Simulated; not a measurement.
Crystal: Zr.

```
Zr
1.0
    -1.81000    1.81000    1.81000
     1.81000   -1.81000    1.81000
     1.81000    1.81000   -1.81000
Zr
1
Direct
  0.00000 0.00000 0.00000
```

This isn't the form of Zr at room conditions, which is hcp.

- Program: an electronic-structure code
- Task: relaxation of cell and atoms
- Functional: r2SCAN
- Dispersion: rVV10
- Potentials or basis: built-in PAW
- Cutoff: 500 eV (not typed: the program's choice for these potentials)
- k mesh: 10 × 10 × 10
- Occupations: fermi-dirac, width 0.05 eV
- Spin: no spin polarisation

At the start: volume 23.72 Å³/atom.

Q: How do energy, volume and symmetry change on relaxing?

A: It ends after 5 steps and the volume is 22.65 Å³/atom (-4.5 %); space group Im-3m (No. 229, to 0.05 Å).

Step by step:
| step | energy change (eV) | largest force (eV/Å) | volume (Å³) |
| --- | --- | --- | --- |
| 1 | 0.0000 | 0.0000 | 23.72 |
| 2 | -0.0079 | 0.0000 | 21.95 |
| 3 | -0.0131 | 0.0000 | 22.66 |
| 4 | -0.0132 | 0.0000 | 22.65 |
| 5 | -0.0125 | 0.0000 | 22.65 |

Final structure:
```
CELL_PARAMETERS angstrom
-1.78234 1.78234 1.78234
1.78234 -1.78234 1.78234
1.78234 1.78234 -1.78234
ATOMIC_POSITIONS crystal
Zr 0.00000 0.00000 0.00000
```

Caveat: the plane-wave basis is chosen anew once the cell has moved, so the energies of steps on either side of that aren't comparable; pairwise dispersion overbinds metals, which lowers pressure and volume; the PAW data sets come from PBE, with cores solved anew for the run's functional, which leaves a small shift of forces and pressure.

Run time: the run behind this took 6.1 s (wall time) on 2 threads of Arm Neoverse V2, with a peak memory of 0.39 GiB. Launch command: `dft run input.yaml --threads 2 --pin off --max-ram 5632MiB --backend cpu --events-out ev --progress --plain --runs-dir out`. The host was shared, and the program was a development build.
